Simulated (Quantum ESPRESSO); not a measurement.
Runs of Quantum ESPRESSO 7.5 on NbC (Niobocarbide). The structure is cubic, space group Fm-3m (No. 225). Conventional cell: a = 4.469 Å, b = 4.469 Å, c = 4.469 Å, α = 90.00°, β = 90.00°, γ = 90.00°. Nb (site symmetry m-3m) has 6 C at 2.23 Å as nearest neighbours. C (site symmetry m-3m) has 6 Nb at 2.23 Å as nearest neighbours. 

| task | level | potentials or basis | form of the LDA correlation | gap on the mesh (eV) | pressure (GPa) | V0 of scaled cells (Å³/atom) | B0 (GPa) |
| --- | --- | --- | --- | --- | --- | --- | --- |
| band structure | PBE | PseudoDojo 0.4.1 SR PBE standard | - | none | 3.4 | - | - |
| band structure | LDA | PseudoDojo 0.4.1 SR LDA standard | PW92 | none | -8.6 | - | - |
| equation of state | PBEsol | PseudoDojo 0.4.1 SR PBEsol standard | - | - | - | 11.03 | (b) |
| equation of state | LDA | PseudoDojo 0.4.1 SR LDA standard | PW92 | - | - | 10.86 | (a) |

Alike in all rows: no spin polarisation; cell as given; k mesh 10 × 10 × 10; cutoff (eV) 1116; smearing fermi-dirac 0.05 eV.

Task: Estimate the missing entries.

Result: (a) 333; (b) 320.

A k mesh can miss the band edges, and the runs leave out spin-orbit coupling on Nb.

A gap of «none» marks a metal or a gap under the smearing width.

Wall-clock times with 2 atoms in the input: LDA band structure, 33 s; PBE band structure, 34 s; PBEsol equation of state, 2.6 min; LDA equation of state, 2.7 min. They ran on one thread of Arm Neoverse V2. Launch command of the longest: `OMP_NUM_THREADS=1 pw.x -in pw.in > pw.out`. Each time covers all that its run computed. The hosts were shared with other jobs.
